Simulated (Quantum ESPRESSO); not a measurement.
# TiS2 (P-3m1) in Quantum ESPRESSO: convergence with SCF threshold

Aim: find how far SCF threshold must go before the results for TiS2 settle, at PBEsol. This setting moves, with any that are tied to it; all else stays.

Everything below comes from runs of Quantum ESPRESSO 7.5. Logs are shortened: lines on timing, memory, paths and dates and some standing lists are left out, and cuts for length are marked.

## Step 1: Starting point

It takes space group P-3m1 (No. 164, trigonal). The conventional cell has a = 3.412 Å, b = 3.412 Å, c = 5.695 Å, α = 90.00°, β = 90.00°, γ = 120.00°. Ti (site symmetry -3m) is surrounded by 6 S at 2.43 Å. S (site symmetry 3m) has 3 Ti at 2.43 Å as nearest neighbours.

## Step 2: With SCF threshold 0.001 Ry

pw.in reads:

```
&CONTROL
  calculation = 'scf'
  prefix = 'pwscf'
  outdir = './tmp'
  pseudo_dir = './pseudo'
  tprnfor = .true.
  tstress = .true.
  disk_io = 'nowf'
/
&SYSTEM
  ibrav = 0
  nat = 3
  ntyp = 2
  ecutwfc = 45
  ecutrho = 360
  nbnd = 19
  occupations = 'smearing'
  smearing = 'fd'
  degauss = 0.00999582
/
&ELECTRONS
  conv_thr = 0.001
  electron_maxstep = 120
  mixing_beta = 0.5
/
ATOMIC_SPECIES
Ti    47.8670 ti_pbesol_v1.4.uspp.F.UPF
S     32.0600 s_pbesol_v1.4.uspp.F.UPF
CELL_PARAMETERS angstrom
   3.4120000000    0.0000000000    0.0000000000
  -1.7060000000    2.9548786777    0.0000000000
   0.0000000000    0.0000000000    5.6950000000
ATOMIC_POSITIONS crystal
Ti     0.0000000000    0.0000000000    0.0000000000
S      0.6666666667    0.3333333333    0.7500000000
S      0.3333333333    0.6666666667    0.2500000000
K_POINTS automatic
9 9 5 0 0 0
```

Potentials or basis: GBRV 1.5 PBEsol.

Command:

```sh
> OMP_NUM_THREADS=1 pw.x -in pw.in > pw.out
```

pw.out:

```text
This program is part of the open-source Quantum ESPRESSO suite
     for quantum simulation of materials; please cite
[... 9 lines left out ...]
     --------------------
     sticks:   dense  smooth     PW     G-vecs:    dense   smooth      PW
     Sum        1039     511    163                44723    15759    2647

     Using Slab Decomposition

     bravais-lattice index     =            0
     lattice parameter (alat)  =       6.4477  a.u.
     unit-cell volume          =     387.4708 (a.u.)^3
     number of atoms/cell      =            3
     number of atomic types    =            2
     number of electrons       =        24.00
     number of Kohn-Sham states=           19
     kinetic-energy cutoff     =      45.0000  Ry
     charge density cutoff     =     360.0000  Ry
     scf convergence threshold =      1.0E-03
     mixing beta               =       0.5000
     number of iterations used =            8  plain     mixing
     Exchange-correlation= SLA  PW   PSX  PSC
                           (   1   4  10   8   0   0   0)

     celldm(1)=   6.447746  celldm(2)=   0.000000  celldm(3)=   0.000000
     celldm(4)=   0.000000  celldm(5)=   0.000000  celldm(6)=   0.000000

     crystal axes: (cart. coord. in units of alat)
               a(1) = (   1.000000   0.000000   0.000000 )
               a(2) = (  -0.500000   0.866025   0.000000 )
               a(3) = (   0.000000   0.000000   1.669109 )

     reciprocal axes: (cart. coord. in units 2 pi/alat)
               b(1) = (  1.000000  0.577350 -0.000000 )
               b(2) = (  0.000000  1.154701  0.000000 )
               b(3) = (  0.000000 -0.000000  0.599122 )

     PseudoPot. # 1 for Ti read from file:
     ti_pbesol_v1.4.uspp.F.UPF
     Pseudo is Ultrasoft + core correction, Zval = 12.0
     Generated by new atomic code, or converted to UPF format
     Using radial grid of  851 points,  6 beta functions with:
                l(1) =   0
                l(2) =   0
                l(3) =   1
                l(4) =   1
                l(5) =   2
                l(6) =   2
     Q(r) pseudized with  6 coefficients,  rinner =    1.000   1.000   1.000
                                                       1.000   1.000

     PseudoPot. # 2 for S  read from file:
     s_pbesol_v1.4.uspp.F.UPF
     Pseudo is Ultrasoft + core correction, Zval =  6.0
     Generated by new atomic code, or converted to UPF format
     Using radial grid of  907 points,  6 beta functions with:
                l(1) =   0
                l(2) =   0
                l(3) =   1
                l(4) =   1
                l(5) =   2
                l(6) =   2
     Q(r) pseudized with  8 coefficients,  rinner =    1.300   1.300   1.300
                                                       1.300   1.300

     atomic species   valence    mass     pseudopotential
     Ti               12.00    47.86700     Ti( 1.00)
     S                 6.00    32.06000     S ( 1.00)

     12 Sym. Ops., with inversion, found

   Cartesian axes

     site n.     atom                  positions (alat units)
         1        Ti     tau(   1) = (   0.0000000   0.0000000   0.0000000  )
         2        S      tau(   2) = (   0.5000000   0.2886751   1.2518318  )
         3        S      tau(   3) = (  -0.0000000   0.5773503   0.4172773  )

     number of k points=    50  Fermi-Dirac smearing, width (Ry)=  0.0100
                       cart. coord. in units 2pi/alat
        k(    1) = (   0.0000000   0.0000000   0.0000000), wk =   0.0049383
        k(    2) = (   0.0000000   0.0000000   0.1198244), wk =   0.0098765
        k(    3) = (   0.0000000   0.0000000   0.2396488), wk =   0.0098765
        k(    4) = (   0.0000000   0.1283001   0.0000000), wk =   0.0296296
        k(    5) = (   0.0000000   0.1283001   0.1198244), wk =   0.0296296
        k(    6) = (   0.0000000   0.1283001   0.2396488), wk =   0.0296296
[... 42 lines left out ...]
        k(   49) = (  -0.2222222   0.5132002  -0.1198244), wk =   0.0592593
        k(   50) = (  -0.2222222   0.5132002  -0.2396488), wk =   0.0592593

     Dense  grid:    44723 G-vectors     FFT dimensions: (  40,  40,  72)

     Smooth grid:    15759 G-vectors     FFT dimensions: (  27,  27,  45)

     Check: negative core charge=   -0.000007

     Initial potential from superposition of free atoms

     starting charge      22.9999, renormalised to      24.0000

     negative rho (up, down):  7.196E-04 0.000E+00
     Starting wfcs are   18 randomized atomic wfcs +    1 random wfcs

     Self-consistent Calculation

     iteration #  1     ecut=    45.00 Ry     beta= 0.50
     Davidson diagonalization with overlap
     ethr =  1.00E-02,  avg # of iterations =  5.2

     Threshold (ethr) on eigenvalues was too large:
     Diagonalizing with lowered threshold

     Davidson diagonalization with overlap
     ethr =  7.59E-04,  avg # of iterations =  1.8

     negative rho (up, down):  6.896E-04 0.000E+00

     total energy              =    -167.40990095 Ry
     estimated scf accuracy    <       0.21270161 Ry

     iteration #  2     ecut=    45.00 Ry     beta= 0.50
     Davidson diagonalization with overlap
     ethr =  8.86E-04,  avg # of iterations =  2.2

     negative rho (up, down):  6.712E-04 0.000E+00

     total energy              =    -167.45094311 Ry
     estimated scf accuracy    <       0.03856229 Ry

     iteration #  3     ecut=    45.00 Ry     beta= 0.50
     Davidson diagonalization with overlap
     ethr =  1.61E-04,  avg # of iterations =  3.6

     negative rho (up, down):  6.394E-04 0.000E+00

     total energy              =    -167.44822332 Ry
     estimated scf accuracy    <       0.14310522 Ry

     iteration #  4     ecut=    45.00 Ry     beta= 0.50
     Davidson diagonalization with overlap
     ethr =  1.61E-04,  avg # of iterations =  1.7

     negative rho (up, down):  6.020E-04 0.000E+00

     total energy              =    -167.46426568 Ry
     estimated scf accuracy    <       0.00194853 Ry

     iteration #  5     ecut=    45.00 Ry     beta= 0.50
     Davidson diagonalization with overlap
     c_bands:  1 eigenvalues not converged
     ethr =  8.12E-06,  avg # of iterations =  5.5

     negative rho (up, down):  5.933E-04 0.000E+00

     End of self-consistent calculation

          k = 0.0000 0.0000 0.0000 (  1967 PWs)   bands (ev):

   -49.6325 -25.9614 -25.9274 -25.9274  -6.0433  -4.3371   2.3314   4.9538
     4.9538   7.6944   7.7975   7.7975   8.2148   8.2148   8.6204  11.1960
    11.1960  13.6373  14.3901

          k = 0.0000 0.0000 0.1198 (  1973 PWs)   bands (ev):

   -49.6325 -25.9615 -25.9274 -25.9274  -5.9457  -4.5145   2.7106   4.9691
     4.9691   6.8435   7.7338   7.7338   8.2089   8.2089   8.9739  11.3012
    11.3012  13.7661  14.9055

          k = 0.0000 0.0000 0.2396 (  1925 PWs)   bands (ev):

   -49.6325 -25.9616 -25.9274 -25.9274  -5.7210  -4.8595   3.6043   4.9947
     4.9947   5.5566   7.6359   7.6359   8.1977   8.1978   9.1966  11.4728
    11.4728  14.0707  15.7039
[... 271 lines left out ...]
          k =-0.2222 0.5132-0.1198 (  1977 PWs)   bands (ev):

   -49.6194 -26.0385 -25.9892 -25.9334  -4.2427  -4.1750   3.0075   3.5492
     4.3501   4.8969   5.2387   5.5280   8.7933   9.2327   9.4782  10.7283
    11.4372  14.6220  16.0510

          k =-0.2222 0.5132-0.2396 (  1979 PWs)   bands (ev):

   -49.6194 -26.0385 -25.9892 -25.9335  -4.2457  -4.1645   2.9527   3.3144
     4.4822   4.7851   5.4848   5.7172   8.6589   9.1573   9.4203  10.8869
    11.7480  14.6039  15.7172

     the Fermi energy is     7.6459 ev

!    total energy              =    -167.46449918 Ry
     estimated scf accuracy    <       0.00007385 Ry
     smearing contrib. (-TS)   =      -0.00295094 Ry
     internal energy E=F+TS    =    -167.46154824 Ry

     The total energy is F=E-TS. E is the sum of the following terms:
     one-electron contribution =     -77.55669549 Ry
     hartree contribution      =      46.72984292 Ry
     xc contribution           =     -34.53762102 Ry
     ewald contribution        =    -102.09707466 Ry

     convergence has been achieved in   5 iterations

     negative rho (up, down):  5.933E-04 0.000E+00

     Forces acting on atoms (cartesian axes, Ry/au):

     atom    1 type  1   force =     0.00000000    0.00000000    0.00000000
     atom    2 type  2   force =     0.00000000    0.00000000    0.00949503
     atom    3 type  2   force =     0.00000000    0.00000000   -0.00949503

     Total force =     0.013428     Total SCF correction =     0.012842
     SCF correction compared to forces is large: reduce conv_thr to get better values

     Computing stress (Cartesian axis) and pressure

     negative rho (up, down):  5.933E-04 0.000E+00
          total   stress  (Ry/bohr**3)                   (kbar)     P=      -37.75
  -0.00029671  -0.00000000   0.00000000          -43.65       -0.00        0.00
  -0.00000000  -0.00029671   0.00000000           -0.00      -43.65        0.00
   0.00000000   0.00000000  -0.00017646            0.00        0.00      -25.96

=------------------------------------------------------------------------------=
   JOB DONE.
=------------------------------------------------------------------------------=
```

It took 25 s on 1 thread of Arm Neoverse V2, shared host; peak memory 0.21 GiB.

Results:

* Free energy: -2278.4706 eV
* Pressure: -3.8 GPa
* Largest force: 0.244 eV/Å
* Band gap on the k mesh: none (metal or under the smearing width)

## Step 3: With SCF threshold 0.0001 Ry

Changes to pw.in since step 2:

```diff
@@ -21,3 +21,3 @@
 &ELECTRONS
-  conv_thr = 0.001
+  conv_thr = 0.0001
   electron_maxstep = 120
```

Potentials or basis: GBRV 1.5 PBEsol.

Command:

```sh
> OMP_NUM_THREADS=1 pw.x -in pw.in > pw.out
```

Wall time 25 s (1 thread of Arm Neoverse V2, shared host); peak memory 0.21 GiB.

Results:

| Item | Value |
| --- | --- |
| Free energy | -2278.4706 eV |
| Pressure | -3.8 GPa |
| Largest force | 0.244 eV/Å |
| Band gap on the k mesh | none (metal or under the smearing width) |

## Step 4: With SCF threshold 1e-05 Ry

Changes to pw.in since step 3:

```diff
@@ -21,3 +21,3 @@
 &ELECTRONS
-  conv_thr = 0.0001
+  conv_thr = 1d-05
   electron_maxstep = 120
```

Command:

```sh
> OMP_NUM_THREADS=1 pw.x -in pw.in > pw.out
```

It took 28 s on 1 thread of Arm Neoverse V2, shared host; peak memory 0.21 GiB.

Results:

| Quantity | Value |
| --- | --- |
| Free energy | -2278.4709 eV |
| Pressure | -3.9 GPa |
| Largest force | 0.262 eV/Å |
| Band gap on the k mesh | none (metal or under the smearing width) |

## Step 5: With SCF threshold 1e-06 Ry

Changes to pw.in since step 4:

```diff
@@ -21,3 +21,3 @@
 &ELECTRONS
-  conv_thr = 1d-05
+  conv_thr = 1d-06
   electron_maxstep = 120
```

Command:

```sh
> OMP_NUM_THREADS=1 pw.x -in pw.in > pw.out
```

Wall time 31 s (1 thread of Arm Neoverse V2, shared host); peak memory 0.21 GiB.

Results:

* Free energy: -2278.4710 eV
* Pressure: -3.6 GPa
* Largest force: 0.259 eV/Å
* Band gap on the k mesh: none (metal or under the smearing width)

## Step 6: With SCF threshold 1e-07 Ry

Changes to pw.in since step 5:

```diff
@@ -21,3 +21,3 @@
 &ELECTRONS
-  conv_thr = 1d-06
+  conv_thr = 1d-07
   electron_maxstep = 120
```

Potentials or basis: GBRV 1.5 PBEsol.

Command:

```sh
> OMP_NUM_THREADS=1 pw.x -in pw.in > pw.out
```

Wall time 39 s (1 thread of Arm Neoverse V2, shared host); peak memory 0.21 GiB.

It converged, with:

- Free energy: -2278.4710 eV
- Pressure: -3.6 GPa
- Largest force: 0.267 eV/Å
- Band gap on the k mesh: none (metal or under the smearing width)

## Step 7: With SCF threshold 1e-08 Ry

Changes to pw.in since step 6:

```diff
@@ -21,3 +21,3 @@
 &ELECTRONS
-  conv_thr = 1d-07
+  conv_thr = 1d-08
   electron_maxstep = 120
```

Command:

```sh
> OMP_NUM_THREADS=1 pw.x -in pw.in > pw.out
```

Wall time 42 s (1 thread of Arm Neoverse V2, shared host); peak memory 0.21 GiB.

The run converged. Its results:

* Free energy: -2278.4710 eV
* Pressure: -3.6 GPa
* Largest force: 0.265 eV/Å
* Band gap on the k mesh: none (metal or under the smearing width)

## Step 8: With SCF threshold 1e-10 Ry

Changes to pw.in since step 7:

```diff
@@ -21,3 +21,3 @@
 &ELECTRONS
-  conv_thr = 1d-08
+  conv_thr = 1d-10
   electron_maxstep = 120
```

Command:

```sh
> OMP_NUM_THREADS=1 pw.x -in pw.in > pw.out
```

Run time: 52 s. Hardware: 1 thread of Arm Neoverse V2, shared host; peak memory 0.21 GiB.

It converged, with:

- Free energy: -2278.4710 eV
- Pressure: -3.6 GPa
- Largest force: 0.265 eV/Å
- Band gap on the k mesh: none (metal or under the smearing width)

## Step 9: With SCF threshold 1e-12 Ry

Changes to pw.in since step 8:

```diff
@@ -21,3 +21,3 @@
 &ELECTRONS
-  conv_thr = 1d-10
+  conv_thr = 1d-12
   electron_maxstep = 120
```

Potentials or basis: GBRV 1.5 PBEsol.

Command:

```sh
> OMP_NUM_THREADS=1 pw.x -in pw.in > pw.out
```

Wall time 56 s (1 thread of Arm Neoverse V2, shared host); peak memory 0.21 GiB.

The run converged. Its results:

| Item | Value |
| --- | --- |
| Free energy | -2278.4710 eV |
| Pressure | -3.6 GPa |
| Largest force | 0.265 eV/Å |
| Band gap on the k mesh | none (metal or under the smearing width) |

## Step 10: The series at a glance

```tsv
SCF threshold	energy less the tightest run, at zero smearing (meV/atom)	pressure (GPa)	largest force (eV/Å)	SCF cycles	CPU time (s)	peak memory (GiB)
0.001 Ry	0.06	-3.78	0.244	5	25	0.21
0.0001 Ry	0.06	-3.78	0.244	5	25	0.21
1e-05 Ry	0.02	-3.94	0.262	6	28	0.21
1e-06 Ry	0.00	-3.64	0.259	7	31	0.21
1e-07 Ry	0.00	-3.63	0.267	9	39	0.21
1e-08 Ry	0.00	-3.63	0.265	10	42	0.21
1e-10 Ry	0.00	-3.63	0.265	13	52	0.21
1e-12 Ry	0.00	-3.63	0.265	14	56	0.21
```

Against the tightest run, the energy stays within 1 meV/atom from 0.001 Ry on; the pressure stays within 0.1 GPa from 1e-06 Ry on; the largest force stays within 0.005 eV/Å from 1e-07 Ry on. The tightest run that finished is the yardstick and may itself not be fully converged.
